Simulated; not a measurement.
## Barrier of one jump, Mo in WC

Computed with DFT PBEsol, scalar-relativistic, plane waves, PAW. Run with 420 eV cutoff, 4×5×5 k-mesh, shifted by half a step, Gaussian smearing of 0.10 eV, no spin polarisation.

In a supercell of 16 host sites, Mo trades places with a neighbouring W vacancy, moving 2.83 Å between the relaxed ends. Climbing-image nudged elastic band at fixed cell with images 0 (start) to 4 (end), the path measured over all atoms, converged to 0.05 eV/Å; the order of the saddle wasn't checked, and the small cell leaves errors of about a tenth of an eV.

Spin-orbit coupling is left out, which matters for the bands and energies of heavy elements.

Command:

```bash
dft run input.yaml --threads 4 --pin off --max-ram 8192MiB --backend cpu --events-out ev --progress --plain --runs-dir out
```

Input:

```yaml
crystal:
  lattice:
    - [0.0, 0.0, -5.6555137123]
    - [-2.8984787826, -5.020312516, 0.0]
    - [-2.8984787825, 5.0203125161, 0.0]
  atoms:
    - { symbol: Mo, position: [0.5, 0.5, 0.5] }
    - { symbol: W, position: [0.5, 0.4993231601, -0.00033842] }
    - { symbol: W, position: [1.0, 0.5097433987, 0.0048716993] }
    - { symbol: W, position: [0.5, 1.00033842, 0.5006768399] }
    - { symbol: W, position: [1.0, 0.9951283007, 0.4902566013] }
    - { symbol: W, position: [0.5, 1.00033842, -0.00033842] }
    - { symbol: W, position: [1.0, 0.9951283007, 0.0048716993] }
    - { symbol: C, position: [0.2368599327, 0.1666666667, 0.8333333333] }
    - { symbol: C, position: [0.7631400673, 0.1666666667, 0.8333333333] }
    - { symbol: C, position: [0.2598412884, 0.1502876006, 0.3251438003] }
    - { symbol: C, position: [0.7401587116, 0.1502876006, 0.3251438003] }
    - { symbol: C, position: [0.2598412884, 0.6748561997, 0.8497123994] }
    - { symbol: C, position: [0.7401587116, 0.6748561997, 0.8497123994] }
    - { symbol: C, position: [0.2598412884, 0.6748561997, 0.3251438003] }
    - { symbol: C, position: [0.7401587116, 0.6748561997, 0.3251438003] }
basis:
  ecutwfc: 420
  xc_grid: 2
kpoints:
  mp_grid: { grid: [4, 5, 5], shift: [0.5, 0.0, 0.0] }
hamiltonian:
  xc: pbesol
scf:
  occupations: { method: gaussian, width: 0.1 }
output:
  forces: true
neb:
  images: 3
  f_tol: 0.05
  max_iterations: 70
  order_check: false
  final_atoms:
    - { symbol: Mo, position: [0.0, 0.5, 0.5] }
    - { symbol: W, position: [0.5, 0.5097433986, 0.0048716993] }
    - { symbol: W, position: [1.0, 0.4993231595, -0.0003384202] }
    - { symbol: W, position: [0.5, 0.9951283007, 0.4902566014] }
    - { symbol: W, position: [1.0, 1.0003384202, 0.5006768405] }
    - { symbol: W, position: [0.5, 0.9951283007, 0.0048716993] }
    - { symbol: W, position: [1.0, 1.0003384202, -0.0003384202] }
    - { symbol: C, position: [0.2631400632, 0.1666666667, 0.8333333333] }
    - { symbol: C, position: [0.7368599368, 0.1666666667, 0.8333333333] }
    - { symbol: C, position: [0.2401587109, 0.1502876013, 0.3251438006] }
    - { symbol: C, position: [0.7598412891, 0.1502876013, 0.3251438006] }
    - { symbol: C, position: [0.2401587109, 0.6748561994, 0.8497123987] }
    - { symbol: C, position: [0.7598412891, 0.6748561994, 0.8497123987] }
    - { symbol: C, position: [0.2401587109, 0.6748561994, 0.3251438006] }
    - { symbol: C, position: [0.7598412891, 0.6748561994, 0.3251438006] }
```

Course of the band:

```tsv
iteration	largest band force (eV/Å)	climbing image	energies over image 0 (eV)
1	7.270	none	0.000 2.658 5.001 2.658 0.000
2	1.849	none	0.000 2.185 3.078 2.185 0.000
3	0.468	2	0.000 2.124 2.917 2.124 0.000
4	0.056	2	0.000 2.108 2.901 2.108 0.000
5	0.146	2	0.000 1.891 2.906 2.308 0.000
6	0.098	2	0.000 2.005 2.903 2.209 0.000
7	0.052	2	0.000 1.945 2.901 2.259 0.000
8	0.014	2	0.000 1.929 2.901 2.272 0.000
```

Final band:

```csv
image,path (Å),E − E(0) (eV),Mo x (Å),Mo y (Å),Mo z (Å),force on Mo (eV/Å)
0,0.00,0.000,-2.898,0.000,-2.828,0.00
1,0.67,1.929,-2.898,0.000,-2.180,3.52
2,1.34,2.901,-2.898,0.000,-1.511,0.00
3,2.11,2.272,-2.898,0.000,-0.739,3.07
4,2.87,0.000,-2.898,0.000,0.000,0.00
```

Barrier 2.90 eV. The run took 4 min on 4 threads of Intel(R) Xeon(R) 6975P-C (Granite Rapids) (shared host), peak memory 2.2 GiB.